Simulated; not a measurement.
**YCu as a strained film**

All numbers below come from an electronic-structure code, DFT PBEsol, scalar-relativistic, plane waves, PAW. (420 eV cutoff, 12×12×12 k-mesh, Gaussian smearing of 0.10 eV, no spin polarisation)

Reference structure (relaxed):

```
CELL_PARAMETERS angstrom
3.42443 0.00000 0.00000
0.00000 3.42443 0.00000
0.00000 0.00000 3.42443
ATOMIC_POSITIONS crystal
Y 0.00000 0.00000 0.00000
Cu 0.50000 0.50000 0.50000
```

The a-b plane is strained alike in both directions, as on a substrate, while c and the atoms relax within the symmetry that the strain leaves. Stress is positive in compression; energies are free energies at the smearing used, per atom. In a metal the modulus and the response of c depend on the k mesh and the smearing, and in simple metals such as Al they can be off by tens of per cent.

```tsv
strain (%)	c (Å)	σ in plane (GPa)	ΔE (meV/atom)
-6.0	3.6385	8.13	61.33
-4.0	3.5602	5.43	27.17
-2.0	3.4879	2.72	6.93
+0.0	3.4244	0.00	0.00
+2.0	3.3748	-2.76	7.08
+4.0	3.3266	-5.18	27.23
+6.0	3.2839	-7.44	59.42
```

Get the biaxial modulus twice, from the stresses and from the energies of the innermost pair.

From stress: M = −Δσ/Δε = (2.72 − (-2.76)) / 0.040 = 137 GPa. Two in-plane directions each store σε/2, so the energy density is Mε²: M = (mean ΔE)/(V ε²) = 7.00 meV / (20.079 Å³ × 0.020²) × 0.16022 GPa Å³/meV = 140 GPa. The two differ by 2 %: energies of a few meV carry noise.

How well does Mε², with M from the stresses, predict the outermost points?

61.8 meV predicted against 61.3 computed at -6.0 %; 61.8 meV predicted against 59.4 computed at +6.0 %. The departures hold terms beyond second order and the noise of the energies.

How does c respond, and up to what thickness can a film with 1 % or 2 % misfit stay coherent on a thick substrate?

c answers with ε_c = −0.82 ε. In an isotropic solid that ratio is 2ν/(1 − ν), so ν = r/(2 + r) = 0.29. A film of thickness h stores Mε²h per area, 13.7 mJ/m² per nm at 1 %. The Matthews–Blakeslee balance for pure edge misfit dislocations, h = b/(8πf(1 + ν)) × (ln(h/b) + 1), with b taken as the in-plane vector a = 3.42 Å, solved by iteration, gives 3.5 nm at f = 1 % and 1.2 nm at 2 %. This is an isotropic estimate in which the moduli cancel; the real Burgers vector, glide system, anisotropy and slow kinetics can shift it by a factor of a few, mostly upward.

Wall time of the runs with 2 atoms in the input, where recorded: PBEsol single point, 2.7 s; PBEsol cell relaxation (6 runs), 26 to 33 s each. They ran on one thread (processor not recorded). Launch command: `dft run input.yaml --threads 1 --pin off --max-ram 1331MiB --backend cpu --events-out ev --progress --plain --runs-dir out`. This isn't a like-for-like benchmark. The program was a development build.
